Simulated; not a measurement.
# HgSe (F-43m) in the unnamed code: further runs, part 2 of 2

The unnamed code. Earlier steps stand in the parts before.

### 3 Single point, HSE06, 26.38 Å³/atom (volume scaled by 0.94)

The input, input.yaml:

```yaml
crystal:
  lattice:
    - [0.0, 2.9769621844, 2.9769621844]
    - [2.9769621844, 0.0, 2.9769621844]
    - [2.9769621844, 2.9769621844, 0.0]
  atoms:
    - { symbol: Hg, position: [0.0, 0.0, 0.0] }
    - { symbol: Se, position: [0.75, 0.75, 0.75] }
hamiltonian:
  xc: hse06
  pseudopotentials: { kind: paw }
kpoints:
  mp_grid: { grid: [4, 4, 4] }
scf:
  occupations: { method: fermi_dirac, width: 0.05 }
output:
  forces: true
  stress: true
  eigenvalues: true
  write_density: true
  write_potential: true
  elf: true
  volumetric_format: npy
```

Potentials or basis: unnamed-code PAW.

Command:

```
$ dft run input.yaml --threads 2 --pin off --max-ram 5632MiB --backend cpu --events-out ev --progress --plain --runs-dir out
```

The log of the run:

```text
Warning: output.stress: scf.convergence.dr2_threshold = 1e-7 eV (the SCF's general default) is looser than the 2e-10 eV advised for a printed stress (1e-10 eV for each atom of the cell: 2). What an SCF threshold leaves in a stress goes as its square root, and in the free energy as the threshold itself, and one threshold admits the most on a small cell: of the crystals measured, under no hybrid functional and no lock of the moments, on runs that ended without the residual-converged pass, on stresses that held no estimate of that error, the worst erred by over 100 MPa in a component at 1e-7 eV an atom and by under 5 at 1e-10. Set scf.convergence.dr2_threshold to 2e-10 eV or tighter. The threshold is an SCF's pass mark: one that does not reach it within its budget of iterations ends unconverged, or closes short of it on a stop that the run arms, and scf.convergence.dr2_threshold's page says what that costs each kind of run
Warning: output.stress: scf.exx.energy_threshold = 1e-6 eV is looser than the 2e-8 eV advised for a stress under a hybrid functional (1e-8 eV for each atom of the cell: 2). Every SCF of the exchange loop can meet its threshold on dr2 while the loop round them stops early: no threshold on dr2 bounds what that leaves in the stress. Set scf.exx.energy_threshold to 2e-8 eV or tighter. The threshold is the loop's pass mark: a loop that does not reach it within its budget of cycles ends unconverged, and scf.exx.energy_threshold's page has the law
Warning: RAYON_NUM_THREADS=2 ignored (pool sized by the plan → 2); use --threads N
Engine: dft, aarch64-unknown-linux-gnu
Pseudopotentials: kind: paw
Pseudopotential: Hg, paw, valence charge 20, recommended cutoff 420 eV (normal), Hg.paw
Pseudopotential: Se, paw, valence charge 16, recommended cutoff 420 eV (normal), Se.paw
Functional definition: HSE06
  parameter a = 0.25
  parameter omega = 0.11/bohr
  exchange = pbe_x - a*pbe_x_sr(omega) + a*exact_x_sr(omega)
  correlation = pbe_c
Crystal: 2 atoms, lattice volume = 52.765 Å³
Basis set: ecut = 420 eV, 965 PW (Γ), exchange–correlation on 60×60×60 points (8 copies of the dense FFT grid, shifted against one another)
Bands: 22, of which v1, the nominal top of the filled ones, is band 18 counted from 1 (17 counted from 0)
Symmetry: 24 space group operations
Space group: F-43m (ITA 216), of the structure as read, at distance tolerance 3.8e-5 Å
k-points: 8 of 64 (time reversal used)
Non-local potential: Hg, projectors of the file, l = 0: 3, l = 1: 2, l = 2: 2, l = 3: 1
Non-local potential: Se, projectors of the file, l = 0: 2, l = 1: 2, l = 2: 3, l = 3: 1
PAW form: soft (Blöchl's): semilocal exchange-correlation on the pseudo side does not see the compensation charge
PAW frozen core: Hg, regenerated for the run's functional, and the local potential with it (the file was generated under x = pbe(κ = 0.804, μ = 0.2195149727645171), c = pbe(β = 0.06672455060314922))
PAW frozen core: Se, regenerated for the run's functional, and the local potential with it (the file was generated under x = pbe(κ = 0.804, μ = 0.2195149727645171), c = pbe(β = 0.06672455060314922))
PAW one-centre angular grid: Hg, 590 points (default); XC on 64 Gauss nodes
PAW one-centre angular grid: Se, 590 points (default); XC on 64 Gauss nodes
Initial density: superposition of atomic densities (neutral atoms: chi_scale 0, normalization atom), corrected by the library's trained network
Initial wavefunctions: pseudopotential atomic-orbital guess
Functional: x = pbe(κ = 0.804, μ = 0.2195149727645171), c = pbe(β = 0.06672455060314922), warm-up for x = pbe(κ = 0.804, μ = 0.2195149727645171) + 0.25 (exact − pbe) at short range (hse, ω = 0.20786987370883472 Å⁻¹), c = pbe(β = 0.06672455060314922); HSE06 as pw.x's `hse` composes it (authors' and Libxc's form: `xc: wpbeh`)
SCF iter   1: F=—  HF=-19282.670162 eV  |F-HF|=—  |Δ(HF+E_count)|=         —  Δρ=2.42e-3  dr2=2.57e-3  ethr=1.77e-3  ⟨swp⟩=7.1  Hψ=736  notcnv=0
preconditioner: auto → none  [insulator: Δε(μ)=1.084 eV  Ē_g=11.598 eV  σ=0.050 eV  W_gap=0.67  n_scr=14 (ndim 8)  ℏωp=21.7 eV  f_vac=0.177  D(μ)=0.42/eV (n_scr^D=0)]
iter 2 solved again at ethr=6.53e-7 eV; its pass at ethr=7.14e-6 eV (dr2=2.35e-4 eV) is discarded
SCF iter   2: F=—  HF=-19282.669540 eV  |F-HF|=—  |Δ(HF+E_count)|=   6.23e-4  Δρ=5.93e-4  dr2=2.34e-4  ethr=6.53e-7  ⟨swp⟩=3.4  Hψ=807  notcnv=0
[... 15 lines left out ...]
SCF iter   2: F=—  HF=-19287.606997 eV  |F-HF|=—  |Δ(HF+E_count)|=   1.84e-3  Δρ=3.57e-3  dr2=2.00e-3  ethr=5.05e-5  ⟨swp⟩=3.0  Hψ=486  notcnv=0
SCF iter   3: F=—  HF=-19287.607143 eV  |F-HF|=—  |Δ(HF+E_count)|=   1.46e-4  Δρ=1.36e-3  dr2=3.12e-4  ethr=5.41e-6  ⟨swp⟩=3.0  Hψ=399  notcnv=0
SCF iter   4: F=—  HF=-19287.607096 eV  |F-HF|=—  |Δ(HF+E_count)|=   4.69e-5  Δρ=2.86e-4  dr2=3.09e-5  ethr=8.55e-7  ⟨swp⟩=3.0  Hψ=394  notcnv=0
SCF iter   5: F=-19287.607073 eV  HF=-19287.607076 eV  |F-HF|=2.83e-6  |Δ(HF+E_count)|=   2.00e-5  Δρ=7.12e-5  dr2=2.47e-6  ethr=8.02e-8  ⟨swp⟩=3.0  Hψ=409  notcnv=0
SCF 2 stopped early in 5 iterations: F = -19287.607073 eV  dr2 = 2.47e-6
hybrid outer 1: dexx = +1.073e-2 eV, tail = 7.77e-5 eV
Exchange kernel: α = 0.2500, screened, ω = 0.2079 Å⁻¹, Wigner–Seitz truncation, v(0) = 1033.2019 eV·Å³, q-mesh 4×4×4, nearest image of the exchange supercell L = 16.84 Å, pair-density grid 18×18×18, without the augmentation charges, whose exchange is taken in its separable form by FFT convolution over the k-point mesh (sized by the pseudopotential files, 24×24×24 at the most), smooth part of the exact exchange by density-matrix convolution
Frozen-core exchange: fock
SCF iter   1: F=—  HF=-19287.607297 eV  |F-HF|=—  |Δ(HF+E_count)|=         —  Δρ=5.76e-5  dr2=8.31e-7  ethr=1.08e-6  ⟨swp⟩=3.9  Hψ=403  notcnv=0
preconditioner: auto → none  [insulator: Δε(μ)=1.912 eV  Ē_g=13.332 eV  σ=0.050 eV  W_gap=0.69  n_scr=14 (ndim 8)  ℏωp=21.7 eV  f_vac=0.180  D(μ)=0.44/eV (n_scr^D=0)]
SCF iter   2: F=—  HF=-19287.607298 eV  |F-HF|=—  |Δ(HF+E_count)|=   5.81e-7  Δρ=3.08e-5  dr2=1.53e-7  ethr=2.20e-9  ⟨swp⟩=4.0  Hψ=550  notcnv=0
SCF iter   3: F=—  HF=-19287.607298 eV  |F-HF|=—  |Δ(HF+E_count)|=   6.70e-9  Δρ=1.12e-5  dr2=1.41e-8  ethr=4.18e-10  ⟨swp⟩=2.9  Hψ=350  notcnv=0
SCF iter   4: F=-19287.607298 eV  HF=-19287.607298 eV  |F-HF|=5.17e-10  |Δ(HF+E_count)|=   3.35e-9  Δρ=2.69e-6  dr2=1.63e-9  ethr=3.78e-11  ⟨swp⟩=3.4  Hψ=443  notcnv=0  defer=1
SCF 3 converged in 4 iterations: F = -19287.607298 eV  dr2 = 1.63e-9
  Residual-converged pass: ⟨swp⟩=2.8  Hψ=329  notcnv=0  max |occ|·‖R‖ = 2.3e-6 eV (tolerance 2.4e-6 eV)  dr2=1.64e-9  dr2_onsite=2.60e-10  max |Δocc| = 2.2e-13
hybrid outer 2: dexx = +4.718e-7 eV, tail = 2.71e-8 eV, Δε = 4.95e-3 eV (about 1.38e-4 eV left of the loop's levels)
hybrid SCF converged: 2 outer / 9 inner (+7 warm-up), last move |dexx| = 4.72e-7 eV, tail = 2.71e-8 eV
Stability not checked: this state was not tested for a lower state beside it, because the functional holds exact exchange (a hybrid, or Hartree-Fock), whose exchange loop this test does not read (fock_operator; see scf.lower_state_search)
Free energy (F): -19287.607298 eV
Frozen-core exchange: fock
Harris-Foulkes:  -19287.607298 eV  (|F-HF|=5.17e-10)
Internal energy: -19287.603982 eV  (E = F + TS)
E sigma→0 (E₀):  -19287.605640 eV
Entropy (-TS):   -0.003316 eV (-1.658 meV/atom)
Fermi energy:    9.517779 eV
--- Per-component energies (eV) ---
  E_band       = -938.993742
  E_kinetic    = 723.386267
  E_local      = -5636.122353  (includes V_loc(G=0)·N_el)
  E_nonlocal   = -521.112250
  E_hartree    = 2590.501235
  E_xc         = -259.879872
  E_vxc        = -286.834387  (∫ρ·V_xc dr)
  E_exx        = -146.292855  (= α·E_x^exact, valence–valence)
  E_paw        = -11777.499312  (= ΣΔE_a)
  E_vpaw       = -106.726417  (= ΣTr[D̂ρ^β])
  E_aug_tail   = 0.000359  (compensation charges beyond the density's cutoff)
  E_ewald      = -4257.682128
  E_core_change = -2.903073  (= ΣΔE_core)
  E_smearing   = -0.003316  (= −TS)
  E_closure    = 0.000001  (closes the sum)
  Σ components = -19287.607298   (vs F -19287.607298, Δ=0.00e0)
--- Forces (eV/Å), atoms counted from 1 ---
  atom   1  Hg    -0.00000000     0.00000000     0.00000000
  atom   2  Se     0.00000000    -0.00000000    -0.00000000
  max |Σ_I F_I| component: 2.78e-17 eV/Å
--- Stress (GPa, compression-positive) ---
        7.777430      -0.000000      -0.000000
        0.000000       7.777430       0.000000
       -0.000000       0.000000       7.777430
  P = ⅓ Tr σ = 7.7774 GPa (77.774 kbar)
--- Band table (eV; the first three rows and the last of 8) ---
  k-point 0: bands = ["-109.9692", "-57.1822", "-57.1822", "-57.1822", "-41.9114", "-41.9114", "-41.9114", "-41.9059", "-41.9059", "-5.6772", "0.8341", "0.8341", "0.8341", "1.7071", "1.7071", "9.3933", "9.4772", "9.4772", "9.4772", "15.7881", "15.7881", "15.7881"]
  k-point 1: bands = ["-109.9693", "-57.1821", "-57.1821", "-57.1820", "-41.9115", "-41.9114", "-41.9114", "-41.9059", "-41.9059", "-5.3799", "0.9505", "0.9505", "1.0643", "1.7095", "1.7095", "5.8750", "8.8351", "8.8351", "11.3891", "15.7744", "16.4910", "16.4910"]
  k-point 2: bands = ["-109.9694", "-57.1821", "-57.1821", "-57.1818", "-41.9116", "-41.9115", "-41.9115", "-41.9059", "-41.9059", "-5.0646", "1.0373", "1.0373", "1.7611", "1.7611", "2.1349", "3.0688", "8.2658", "8.2658", "11.4457", "16.6369", "16.6369", "17.6221"]
  k-point 7: bands = ["-109.9694", "-57.1824", "-57.1820", "-57.1814", "-41.9117", "-41.9116", "-41.9116", "-41.9059", "-41.9058", "-4.8608", "1.1881", "1.2962", "1.6345", "1.6366", "2.5104", "3.3858", "6.1462", "6.5291", "14.3548", "15.3856", "16.6195", "17.7514"]
```

rho_z.tsv:

```text
# z_ang	rho[e/angstrom^3]
# format = dft-planar-average/11
# lattice	0.000000000	2.976962184	2.976962184
# lattice	2.976962184	0.000000000	2.976962184
# lattice	2.976962184	2.976962184	0.000000000
# sites	2
# site	80	0.000000000	0.000000000	0.000000000
# site	34	4.465443277	4.465443277	4.465443277
0.000000	1.311890e0
0.140335	1.236001e0
0.280671	1.087006e0
0.421006	8.916896e-1
0.561341	6.808648e-1
0.701677	4.835448e-1
[... 22 lines left out ...]
3.929390	1.239833e0
4.069725	1.306140e0
```

v_z.tsv:

```text
# z_ang	v_es[eV]	v_tot[eV]
# format = dft-planar-average/11
# xc	hse06
# density_cutoff_ev	1680
# datasets	Hg=:simpson_from_first_knot:soft:fock:shift=0	Se=:simpson_from_first_knot:soft:fock:shift=0
# lattice	0.000000000	2.976962184	2.976962184
# lattice	2.976962184	0.000000000	2.976962184
# lattice	2.976962184	2.976962184	0.000000000
# sites	2
# site	80	0.000000000	0.000000000	0.000000000
# site	34	4.465443277	4.465443277	4.465443277
0.000000	1.787233e0	-8.082991e0
0.140335	2.690753e0	-6.870176e0
0.280671	3.586698e0	-5.575165e0
0.421006	4.559361e0	-4.117145e0
0.561341	5.716587e0	-2.405528e0
0.701677	7.072934e0	-4.443743e-1
[... 22 lines left out ...]
3.929390	6.307775e-1	-9.541913e0
4.069725	1.017956e0	-9.056894e0
```

It took 8.9 s on 2 threads of Arm Neoverse V2, shared host; peak memory 0.75 GiB.

Results:

| Item | Value |
| --- | --- |
| Free energy | -19287.6073 eV |
| Pressure | 7.8 GPa |
| Band gap on the k mesh | none (metal or under the smearing width) |

Caveat: the k mesh is coarse (spacing up to 0.46 Å⁻¹), so the values aren't converged, least of all with exact exchange; the PAW data sets come from PBE, with cores solved anew for the run's functional, which leaves a small shift of forces and pressure; the thresholds are loose for stress.

### 4 Single point, HSE06, 26.94 Å³/atom (volume scaled by 0.96)

The input, input.yaml:

```yaml
crystal:
  lattice:
    - [0.0, 2.9979273976, 2.9979273976]
    - [2.9979273976, 0.0, 2.9979273976]
    - [2.9979273976, 2.9979273976, 0.0]
  atoms:
    - { symbol: Hg, position: [0.0, 0.0, 0.0] }
    - { symbol: Se, position: [0.75, 0.75, 0.75] }
hamiltonian:
  xc: hse06
  pseudopotentials: { kind: paw }
kpoints:
  mp_grid: { grid: [4, 4, 4] }
scf:
  occupations: { method: fermi_dirac, width: 0.05 }
output:
  forces: true
  stress: true
  eigenvalues: true
```

Command:

```
$ dft run input.yaml --threads 2 --pin off --max-ram 5632MiB --backend cpu --events-out ev --progress --plain --runs-dir out
```

Wall time 9 s (2 threads of Arm Neoverse V2, shared host); peak memory 0.75 GiB.

Results (log left out):

| Property | Result |
| --- | --- |
| Free energy | -19287.6558 eV |
| Pressure | 6.1 GPa |
| Band gap on the k mesh | none (metal or under the smearing width) |

Caveat: the k mesh is coarse (spacing up to 0.45 Å⁻¹), so the values aren't converged, least of all with exact exchange; the PAW data sets come from PBE, with cores solved anew for the run's functional, which leaves a small shift of forces and pressure; the thresholds are loose for stress.

### 5 Single point, HSE06, 27.51 Å³/atom (volume scaled by 0.98)

input.yaml: that of step 4 with these lines changed.

```diff
@@ -2,5 +2,5 @@
   lattice:
-    - [0.0, 2.9979273976, 2.9979273976]
-    - [2.9979273976, 0.0, 2.9979273976]
-    - [2.9979273976, 2.9979273976, 0.0]
+    - [0.0, 3.0186034123, 3.0186034123]
+    - [3.0186034123, 0.0, 3.0186034123]
+    - [3.0186034123, 3.0186034123, 0.0]
   atoms:
@@ -19 +19,5 @@
   eigenvalues: true
+  write_density: true
+  write_potential: true
+  elf: true
+  volumetric_format: npy
```

Command:

```
$ dft run input.yaml --threads 2 --pin off --max-ram 5632MiB --backend cpu --events-out ev --progress --plain --runs-dir out
```

Wall time 8.9 s (2 threads of Arm Neoverse V2, shared host); peak memory 0.79 GiB.

It converged, with:

```yaml
Free_energy: -19287.6930 eV
Pressure: 4.5 GPa
Band_gap_on_the_k_mesh: none (metal or under the smearing width)
```

Caveat: the k mesh is coarse (spacing up to 0.45 Å⁻¹), so the values aren't converged, least of all with exact exchange; the PAW data sets come from PBE, with cores solved anew for the run's functional, which leaves a small shift of forces and pressure; the thresholds are loose for stress.

### 6 Single point, HSE06, 28.07 Å³/atom

input.yaml: that of step 5 with these lines changed.

```diff
@@ -2,5 +2,5 @@
   lattice:
-    - [0.0, 3.0186034123, 3.0186034123]
-    - [3.0186034123, 0.0, 3.0186034123]
-    - [3.0186034123, 3.0186034123, 0.0]
+    - [0.0, 3.039, 3.039]
+    - [3.039, 0.0, 3.039]
+    - [3.039, 3.039, 0.0]
   atoms:
```

Potentials or basis: unnamed-code PAW.

Command:

```
$ dft run input.yaml --threads 2 --pin off --max-ram 5632MiB --backend cpu --events-out ev --progress --plain --runs-dir out
```

Wall time 9.1 s (2 threads of Arm Neoverse V2, shared host); peak memory 0.79 GiB.

Results (log left out):

- Free energy: -19287.7199 eV
- Pressure: 3.2 GPa
- Band gap on the k mesh: none (metal or under the smearing width)

Caveat: the k mesh is coarse (spacing up to 0.45 Å⁻¹), so the values aren't converged, least of all with exact exchange; the PAW data sets come from PBE, with cores solved anew for the run's functional, which leaves a small shift of forces and pressure; the thresholds are loose for stress.

### 7 Single point, HSE06, 28.63 Å³/atom (volume scaled by 1.02)

input.yaml: that of step 6 with these lines changed.

```diff
@@ -2,5 +2,5 @@
   lattice:
-    - [0.0, 3.039, 3.039]
-    - [3.039, 0.0, 3.039]
-    - [3.039, 3.039, 0.0]
+    - [0.0, 3.0591264144, 3.0591264144]
+    - [3.0591264144, 0.0, 3.0591264144]
+    - [3.0591264144, 3.0591264144, 0.0]
   atoms:
@@ -19,5 +19 @@
   eigenvalues: true
-  write_density: true
-  write_potential: true
-  elf: true
-  volumetric_format: npy
```

Command:

```
$ dft run input.yaml --threads 2 --pin off --max-ram 5632MiB --backend cpu --events-out ev --progress --plain --runs-dir out
```

Wall time 9 s (2 threads of Arm Neoverse V2, shared host); peak memory 0.78 GiB.

The run converged. Its results:

| Property | Result |
| --- | --- |
| Free energy | -19287.7379 eV |
| Pressure | 2.0 GPa |
| Band gap on the k mesh | none (metal or under the smearing width) |

Caveat: the k mesh is coarse (spacing up to 0.44 Å⁻¹), so the values aren't converged, least of all with exact exchange; the PAW data sets come from PBE, with cores solved anew for the run's functional, which leaves a small shift of forces and pressure; the thresholds are loose for stress.

### 8 Single point, HSE06, 29.19 Å³/atom (volume scaled by 1.04)

input.yaml: that of step 7 with these lines changed.

```diff
@@ -2,5 +2,5 @@
   lattice:
-    - [0.0, 3.0591264144, 3.0591264144]
-    - [3.0591264144, 0.0, 3.0591264144]
-    - [3.0591264144, 3.0591264144, 0.0]
+    - [0.0, 3.0789914282, 3.0789914282]
+    - [3.0789914282, 0.0, 3.0789914282]
+    - [3.0789914282, 3.0789914282, 0.0]
   atoms:
```

Command:

```
$ dft run input.yaml --threads 2 --pin off --max-ram 5632MiB --backend cpu --events-out ev --progress --plain --runs-dir out
```

Run time: 9.4 s. Hardware: 2 threads of Arm Neoverse V2, shared host; peak memory 0.83 GiB.

It converged, with:

```yaml
Free_energy: -19287.7478 eV
Pressure: 0.9 GPa
Band_gap_on_the_k_mesh: none (metal or under the smearing width)
```

Caveat: the k mesh is coarse (spacing up to 0.44 Å⁻¹), so the values aren't converged, least of all with exact exchange; the PAW data sets come from PBE, with cores solved anew for the run's functional, which leaves a small shift of forces and pressure; the thresholds are loose for stress.

### 9 Single point, HSE06, 29.75 Å³/atom (volume scaled by 1.06)

input.yaml: that of step 8 with these lines changed.

```diff
@@ -2,5 +2,5 @@
   lattice:
-    - [0.0, 3.0789914282, 3.0789914282]
-    - [3.0789914282, 0.0, 3.0789914282]
-    - [3.0789914282, 3.0789914282, 0.0]
+    - [0.0, 3.0986033673, 3.0986033673]
+    - [3.0986033673, 0.0, 3.0986033673]
+    - [3.0986033673, 3.0986033673, 0.0]
   atoms:
@@ -19 +19,5 @@
   eigenvalues: true
+  write_density: true
+  write_potential: true
+  elf: true
+  volumetric_format: npy
```

Potentials or basis: unnamed-code PAW.

Command:

```
$ dft run input.yaml --threads 2 --pin off --max-ram 5632MiB --backend cpu --events-out ev --progress --plain --runs-dir out
```

It took 9.5 s on 2 threads of Arm Neoverse V2, shared host; peak memory 0.83 GiB.

It converged, with:

```
Free energy            : -19287.7505 eV
Pressure               : -0.1 GPa
Band gap on the k mesh : none (metal or under the smearing width)
```

Caveat: the k mesh is coarse (spacing up to 0.44 Å⁻¹), so the values aren't converged, least of all with exact exchange; the PAW data sets come from PBE, with cores solved anew for the run's functional, which leaves a small shift of forces and pressure; the thresholds are loose for stress.

### 10 Equation of state, HSE06

This step only gathers the single runs of the series.

What came out:

| Quantity | Value |
| --- | --- |
| Equilibrium volume | 29.70 Å³/atom (rough: see the caveat) |
| Bulk modulus | 49 GPa (rough) |

Energy against volume, from the lowest point:
```
volume (Å³/atom)  energy (meV/atom)
          26.383              71.61
          26.944              47.38
          27.505              28.75
          28.067              15.29
          28.628               6.29
          29.189               1.35
          29.751               0.00
```

Caveat: the k mesh is coarse (spacing up to 0.45 Å⁻¹), so the values aren't converged, least of all with exact exchange; the minimum lies near or beyond the end of the volumes run; the PAW data sets were made with another functional, which shifts forces and pressure a little.
